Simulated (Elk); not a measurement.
# FeO (Wuestite): equation of state with PBEsol

The system is FeO (Wuestite).

```
Fe O
1.0
     0.00000    2.15540    2.15540
     2.15540    0.00000    2.15540
     2.15540    2.15540    0.00000
Fe O
1 1
Direct
  0.00000 0.00000 0.00000
  0.50000 0.50000 0.50000
```

* Program: Elk 11.2.3 (patched build)
* Task: equation of state
* Functional: PBEsol
* Potentials or basis: APW+lo converged
* rgkmax: 10
* k mesh: 11 × 11 × 11
* Occupations: fermi-dirac, width 0.05 eV
* Spin: collinear spin, ferromagnetic start
* Seed fields in the spheres: [3.0, 0.0] a.u.

```json
{
 "Equilibrium volume": "9.56 Å³/atom",
 "Bulk modulus": "208 GPa",
 "Pressure derivative of the bulk modulus": "4.5"
}
```

Energy against volume, from the lowest point:
| volume (Å³/atom) | energy (meV/atom) |
| --- | --- |
| 9.413 | 1.43 |
| 9.613 | 0.00 |
| 9.813 | 3.86 |
| 10.013 | 12.47 |
| 10.214 | 25.31 |
| 10.414 | 41.89 |
| 10.614 | 61.86 |

All runs of the series together: 22 min on 2 threads of Arm Neoverse V1, on a shared host.

Caveat: no other magnetic states were tried.
